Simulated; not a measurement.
Property card for BaZn$_{2}$As$_{2}$

Theory: DFT PBE, scalar-relativistic, plane waves, PAW.

Settings: cutoff 420 eV, Γ-centred mesh 12×12×12 on the computed 5-atom cell, Gaussian smearing of 0.10 eV; no spin polarisation.

The structure is relaxed at this level of theory with its symmetry kept. Whether it is the stable form of this composition wasn't checked.

```yaml
crystal:
  lattice:
    - [-2.07497, 2.07497, 6.81122]
    - [2.07497, -2.07497, 6.81122]
    - [2.07497, 2.07497, -6.81122]
  atoms:
    - { symbol: Ba, position: [0.00000, 0.00000, 0.00000] }
    - { symbol: Zn, position: [0.75000, 0.25000, 0.50000] }
    - { symbol: Zn, position: [0.25000, 0.75000, 0.50000] }
    - { symbol: As, position: [0.63602, 0.63602, 0.00000] }
    - { symbol: As, position: [0.36398, 0.36398, 0.00000] }
```

Question: Formation energy from the elements' standard states (uncorrected)?

Answer: -0.663 eV/atom.

Question: Density of states at the Fermi level?

Answer: 0.16 states/eV per cell (so small that it hangs on the mesh: a semimetal, or crossings between mesh points).

Question: Löwdin character within 0.5 eV of the Fermi level?

Answer: As 4p 70 %, Zn 4s 7 %, unprojected 19 %.

Question: Bader charges (e)?

Answer: Ba (1 in the cell) 1.32, Zn (2 in the cell) 0.44, As (2 in the cell) -1.10.

Spin-orbit coupling is left out, which matters for the bands of heavy elements.

Cost: 1 run of about 1.5 core-minutes, on AMD EPYC 9B45 (Zen 5) (shared hosts).